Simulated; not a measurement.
# SnSb, space group P4/mmm: a series of slab calculations

Program: an electronic-structure code through its Python package.

`snsb.cif`
```cif
data_SnSb
_cell_length_a 3.099846
_cell_length_b 3.099846
_cell_length_c 6.062157
_cell_angle_alpha 90.00000
_cell_angle_beta 90.00000
_cell_angle_gamma 90.00000
_symmetry_space_group_name_H-M 'P 1'
_symmetry_Int_Tables_number 1
loop_
_symmetry_equiv_pos_as_xyz
'x, y, z'
loop_
_atom_site_label
_atom_site_type_symbol
_atom_site_fract_x
_atom_site_fract_y
_atom_site_fract_z
Sn1 Sn    0.000000    0.000000    0.000000
Sb2 Sb    0.000000    0.000000    0.500000
```

Interactive session:
```pycon
>>> import dft
>>> from ase.build import surface
>>> from ase.io import read
>>> import numpy as np
>>> import pandas as pd
>>> XC = 'LDA'
>>> FILLING = 'Marzari-Vanderbilt'
>>> WIDTH_EV = 0.1
>>> SCF_TOL = 1e-05
>>> KGRID = (6, 6, 1)
>>> atoms = read('snsb.cif')
>>> # Miller indices count the vectors of the cell as typed
>>> rows = []
>>> for value in [3.0, 4.0, 5.0, 6.5, 8.0]:
...     slab = surface(atoms, (0, 0, 1), 2, vacuum=value)
...     slab.pbc = True
...     model = (
...         dft.Crystal.from_ase(slab).calculation()
...         .functional(XC)
...         .basis(47 * dft.Ry, xc_grid=3)
...         .accuracy('medium')
...         .occupations(FILLING, width=WIDTH_EV)
...         .scf(tolerance=SCF_TOL)
...         .kpoints(*KGRID)
...         .electric_field(axis=3, dipole_correction=True)
...     )
...     data = model.run(threads=1).report
...     face = data['work_function']
...     rows.append((value, len(slab), data['free_energy_ev'], face['dipole_moment_e_ang'], face.get('phi_plus_ev'), face.get('phi_minus_ev')))
...
RunWarning: efield: at this solve's end the planar-averaged density reaches 7.37e-2 e/Å³ inside the ramp window [0.8837, 0.1163] (bound 1e-5 e/Å³); the window's nearer edge stands 1.25 Å from this solve's nearest atom along the axis. Its work functions, free [...]
>>> print(pd.DataFrame(rows, columns=['vacuum each side (A)', 'atoms', 'F (eV)', 'dipole (e A)', 'phi upper (eV)', 'phi lower (eV)']).round(4).to_string(index=False))
 vacuum each side (A)  atoms      F (eV)  dipole (e A)  phi upper (eV)  phi lower (eV)
                  3.0      4 -24429.9908       -0.0181          3.0980          3.2374
                  4.0      4 -24430.0184       -0.0185          4.3561          4.0462
                  5.0      4 -24430.0213       -0.0210          4.5082          4.1126
                  6.5      4 -24430.0215       -0.0217          4.5202          4.1114
                  8.0      4 -24430.0215       -0.0211          4.5158          4.1187
```

Reading the output:
- These settings explore the input space; cutoff and mesh may be short of convergence.
- The density doesn't vanish in the vacuum (a short gap or a low cutoff), which blurs the vacuum level.
- For a metal this k-point mesh is coarse: on a finer one energies can move by several to tens of meV an atom and pressures by half a GPa or more, differences at one mesh by less.
- The structure comes from a database of computed cells and needn't be a stable or known phase.
- Warnings are shown shortened and without file and line.
- The slabs are thin, unrelaxed cuts of the structure as given, on a modest mesh, so the surface energy isn't converged; Miller indices refer to the cell as typed, and unlike faces give only a mean.
- Hardware and time: 24 s on 1 thread of Intel(R) Xeon(R) 6975P-C (Granite Rapids), on a shared host, peak memory 0.74 GiB.
